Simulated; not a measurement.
Ag:

```
Ag
1.0
     0.00000    2.04275    2.04275
     2.04275    0.00000    2.04275
     2.04275    2.04275    0.00000
Ag
1
Direct
  0.00000 0.00000 0.00000
```

| Property | Result |
| --- | --- |
| Program | unnamed code |
| Task | relaxation of cell and atoms |
| Functional | HF |
| Potentials or basis | built-in PAW |
| Cutoff | 420 eV (not typed: the program's choice for these potentials) |
| k mesh | 6 × 6 × 6 |
| Occupations | fermi-dirac, width 0.05 eV |
| Spin | no spin polarisation |

At the start: volume 17.05 Å³/atom.

**Question.** How do energy, volume and symmetry change on relaxing?

**Answer.** It ends after 9 steps and the volume is 22.65 Å³/atom (+32.9 %); space group Fm-3m (No. 225, to 0.05 Å).

Step by step:
| step | energy change (eV) | largest force (eV/Å) | volume (Å³) |
| --- | --- | --- | --- |
| 1 | 0.0000 | 0.0000 | 17.05 |
| 2 | -0.2365 | 0.0000 | 19.66 |
| 3 | -0.2838 | 0.0000 | 21.51 |
| 4 | -0.2901 | 0.0000 | 22.57 |
| 5 | -0.2896 | 0.0000 | 22.90 |
| 6 | -0.3023 | 0.0000 | 22.90 |
| 7 | -0.3033 | 0.0000 | 22.69 |
| 8 | -0.3035 | 0.0000 | 22.65 |
| 9 | -0.3027 | 0.0000 | 22.65 |

Final structure:
```xyz
1
Lattice="0.0000 2.2457 2.2457 2.2457 0.0000 2.2457 2.2457 2.2457 0.0000" Properties=species:S:1:pos:R:3 pbc="T T T"
Ag    0.0000    0.0000    0.0000
```

Caveat: the k mesh is coarse (spacing up to 0.44 Å⁻¹), so the values aren't converged, least of all with exact exchange; the volume moved by over 15 %; the plane-wave basis is chosen anew once the cell has moved, so the energies of steps on either side of that aren't comparable; the pressure holds a Pulay correction of +0.6 GPa for the finite cutoff; the volume moved by +33 % from the deposited cell, more than functionals usually miss; the PAW data sets come from PBE, with cores solved anew for the run's functional, which leaves a small shift of forces and pressure.

Timing: the HF cell relaxation behind this took 48 s on 2 threads of Arm Neoverse V2, with a peak memory of 0.64 GiB. Launch command: `dft run input.yaml --threads 2 --pin off --max-ram 5632MiB --backend cpu --events-out ev --progress --plain --runs-dir out`. The host was shared with other jobs. The program was a development build.
